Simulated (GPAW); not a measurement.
## BaLiF3 in GPAW: convergence with density grid spacing (A)

BaLiF3:

```
CELL_PARAMETERS angstrom
3.98858 0.00000 0.00000
0.00000 3.98858 0.00000
0.00000 0.00000 3.98858
ATOMIC_POSITIONS crystal
Ba 0.00000 0.00000 0.00000
F 0.50000 0.00000 0.50000
F 0.50000 0.50000 0.00000
F 0.00000 0.50000 0.50000
Li 0.50000 0.50000 0.50000
```

The cell comes from a database or a generator and needn't be the stable form of this composition.

```yaml
Program: GPAW 26.7.0
Task: convergence study
Functional: PBE
Potentials_or_basis: GPAW PAW data sets (gpaw-data 1.2.1)
Cutoff: 800 eV
Basis: pw
Grid_spacing: 0.2 Å
k_mesh: 5 × 5 × 5
Occupations: fermi-dirac, width 0.05 eV
Spin: no spin polarisation
```

These are the settings of the first run; the series varies density grid spacing (A), with any setting tied to it.

Hardware: 1 thread of Arm Neoverse V2 (shared host).

```tsv
density grid spacing (A)	energy less the tightest run, at zero smearing (meV/atom)	pressure (GPa)	SCF cycles	CPU time (s)	peak memory (GiB)
0.24	refused	-	-	-	-
0.2	-10.22	2.98	10	11	0.17
0.17	-0.86	2.34	10	14	0.17
0.15	-0.35	2.29	10	16	0.18
0.13	-0.16	2.29	10	17	0.2
0.11	-0.03	2.29	10	33	0.26
0.09	0.00	2.29	10	48	0.32
```

Against the tightest run, the energy stays within 1 meV/atom from 0.17 on; the pressure stays within 0.1 GPa from 0.17 on. The tightest run that finished is the yardstick and may itself not be fully converged.
